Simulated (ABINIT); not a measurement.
Crystal: GaAs.

```
As Ga
1.0
     2.67506    0.00000    0.00000
     0.00000    5.26948    0.00000
     0.00000    0.00000    2.82210
As Ga
1 1
Direct
  0.00000 0.00000 0.00061
  0.00000 0.50000 0.64939
```

Measurements of this composition are mostly on another form, of space group No. 216.

Base run:

| Item | Value |
| --- | --- |
| Program | ABINIT 10.8.3 (patched build) |
| Functional | AM05 |
| Potentials or basis | JTH PAW PBE v2.0 |
| Cutoff | 544 eV |
| k mesh | 10 × 5 × 9 |
| Occupations | fermi-dirac, width 0.05 eV |
| Spin | no spin polarisation |

Its results: band gap on the k mesh none (metal or under the smearing width); pressure -3.8 GPa; largest force 0.064 eV/Å.

Question: After a change of settings the same cell gave: band gap on the k mesh none (metal or under the smearing width); pressure -2.3 GPa; largest force 0.138 eV/Å. Which change was it?
A. functional from AM05 to PBEsol
B. functional from AM05 to r2SCAN
C. functional from AM05 to BLYP
D. functional from AM05 to SCAN

Answer: B.

Caveats: the PAW data sets were made with another functional, which shifts forces and pressure a little.

Timing: 11 timed runs behind this (inputs of 2 atoms) took 55 s to 3.8 min of wall time each (median 62 s), on one thread of Arm Neoverse V1. Among them: AM05 single point, 59 s; BLYP single point, 62 s; PBEsol single point, 64 s; SCAN single point, 3.8 min. Each time covers all that its run computed. The hosts were shared, so the times are rough.
